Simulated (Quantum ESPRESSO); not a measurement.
## SnS under changes of volume

One of the cells (34.810 Å³/atom); the others are scaled copies at fixed shape and fractional positions:

```
Sn S
1.0
     0.00000    3.26514    3.26514
     3.26514    0.00000    3.26514
     3.26514    3.26514    0.00000
Sn S
1 1
Cartesian
  0.0000 0.0000 0.0000
  1.6326 1.6326 1.6326
```

Measurements of this composition are mostly on another form, of space group No. 62.

```yaml
Program: Quantum ESPRESSO 7.5
Functional: PBE
Potentials_or_basis: SSSP 1.3 efficiency PBE
Cutoff: 816 eV
Density_cutoff: 6531 eV
k_mesh: 7 × 7 × 7
Occupations: fermi-dirac, width 0.05 eV
Spin: no spin polarisation
```

```tsv
volume (Å³/atom)	energy over the lowest point (meV/atom)	pressure (GPa)	gap on the mesh (eV)
32.722	?	?	?
33.418	6.32	1.5	0.27
34.114	1.46	0.7	0.34
34.810	0.00	-0.1	0.40
35.506	1.62	-0.7	0.46
36.203	6.04	-1.3	0.51
36.899	12.98	-1.9	0.56
```

Task: What does the run at 32.722 Å³/atom give?

Result: Energy over the lowest point 14.87 meV/atom; pressure 2.3 GPa; gap on the mesh 0.21 eV.

Worked out: A Birch-Murnaghan fit of order 3 (a polynomial in V^(-2/3)) to the other rows has its minimum at 34.78 Å³/atom with B0 = V·E''(V) = 36 GPa and B' = 4.0. It gives 14.94 meV/atom at 32.722 Å³/atom, against the run's 14.87, and -dE/dV = 2.4 GPa, against 2.3. A straight line through the other rows of the gap, of slope 2.91 eV per unit of ln V, extrapolates to 0.22 eV, against the run's 0.21.

Energies are extrapolated to zero smearing.

Caveats: spin-orbit coupling is left out, which moves the levels of the heavy elements; an odd mesh through Γ misses points on the zone boundary, where band edges often lie.

Run times: 7 timed runs behind this (PBE single point; inputs of 2 atoms) needed 16 to 20 s of wall time each (median 18 s), on one thread of AMD EPYC 9R45 (Zen 5). Launch command: `OMP_NUM_THREADS=1 pw.x -in pw.in > pw.out`. The hosts were shared, so the times are rough.
